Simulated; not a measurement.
Mn2B:

```
Mn B
1.0
    -2.57400    2.57400    2.10400
     2.57400   -2.57400    2.10400
     2.57400    2.57400   -2.10400
Mn B
4 2
Direct
  0.83700 0.66300 0.50000
  0.33700 0.83700 0.17400
  0.16300 0.33700 0.50000
  0.66300 0.16300 0.82600
  0.75000 0.75000 0.00000
  0.25000 0.25000 0.00000
```

Base run:

- Program: an electronic-structure code
- Functional: PBEsol
- Potentials or basis: built-in PAW
- Cutoff: 420 eV (not typed: the program's choice for these potentials)
- k mesh: 7 × 7 × 7
- Occupations: fermi-dirac, width 0.05 eV
- Spin: collinear spin, ferromagnetic start
- Starting moments: [4.0, 4.0, 4.0, 4.0, 0.0, 0.0] μB
- Fixed moment: 16 μB

Its results: pressure 60.9 GPa; site moments Mn +3.40; B +0.11 μB; largest force 0.945 eV/Å.

Problem. The run is repeated on the same cell with these changes: fixed moment from 16 μB to 32 μB; moments at the start from [4.0, 4.0, 4.0, 4.0, 0.0, 0.0] to [8.0, 8.0, 8.0, 8.0, 0.0, 0.0]. What comes out?

Solution. Pressure 314.1 GPa; site moments Mn +4.83; B +1.97 μB; largest force 1.297 eV/Å.

Caveats: the pressure on the cell as given is tens of GPa; the total moment is fixed, so each spin has its own Fermi level; the PAW data sets come from PBE, with cores solved anew for the run's functional, which leaves a small shift of forces and pressure; the thresholds are loose for stress; forces of over 1 eV/Å show positions far from the minimum, so gaps and moduli don't describe the material at rest (some runs).

Of two timed runs behind this (PBEsol single point; inputs of 6 atoms), the shorter needed 8.3 s of wall time and the longer 15 s, on 2 threads of Intel Xeon Platinum 8488C (Sapphire Rapids). Launch command: `dft run input.yaml --threads 2 --pin off --max-ram 5632MiB --backend cpu --events-out ev --progress --plain --runs-dir out`. The hosts were shared, and the program was a development build.
